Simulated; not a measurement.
Write the native input for the program that does the following.

```
Task                : single point
Functional          : PBE
Potentials or basis : built-in PAW
Cutoff              : 420 eV (not typed: the program's choice for these potentials)
k mesh              : 8 × 8 × 8
Occupations         : fermi-dirac, width 0.05 eV
Spin                : collinear spin, ferromagnetic start
Starting moments    : [7.0, 0.0] μB
```

The system is GdP.

```xyz
2
Lattice="0.0000 2.8699 2.8699 2.8699 0.0000 2.8699 2.8699 2.8699 0.0000" Properties=species:S:1:pos:R:3 pbc="T T T"
Gd    0.0000    0.0000    0.0000
P     2.8699    2.8699    2.8699
```

The cell comes from a database or a generator and needn't be the stable form of this composition.

One way to write it, as run:

input.yaml

```yaml
crystal:
  lattice:
    - [0.0, 2.8699375197, 2.8699375197]
    - [2.8699375197, 0.0, 2.8699375197]
    - [2.8699375197, 2.8699375197, 0.0]
  atoms:
    - { symbol: Gd, position: [0.0, 0.0, 0.0], spin: 7.0 }
    - { symbol: P, position: [0.5, 0.5, 0.5] }
hamiltonian:
  xc: pbe
  pseudopotentials: { kind: paw }
magnetization:
  spin_polarized: true
kpoints:
  mp_grid: { grid: [8, 8, 8] }
scf:
  occupations: { method: fermi_dirac, width: 0.05 }
output:
  forces: true
  stress: true
  eigenvalues: true
```

Potentials or basis: built-in PAW.

Run with:

```sh
$ dft run input.yaml --threads 2 --pin off --max-ram 5632MiB --backend cpu --events-out ev --progress --plain --runs-dir out
```

Results of the run:

```yaml
Pressure: -0.3 GPa
Band_gap_on_the_k_mesh: none (metal or under the smearing width)
Net_moment: 6.99 μB per cell
Absolute_moment: 7.14 μB per cell
Site_moments: Gd +6.93; P -0.07 μB
```

Caveat: spin-orbit coupling is left out, which moves the levels of the heavy elements; a cell with one magnetic atom can't hold antiferromagnetic order, which such compounds often take; without U or exact exchange the f levels are misplaced, which can shift volumes.

Wall time 3.2 s on 2 threads of Arm Neoverse V1, on a shared host, peak memory 0.37 GiB.
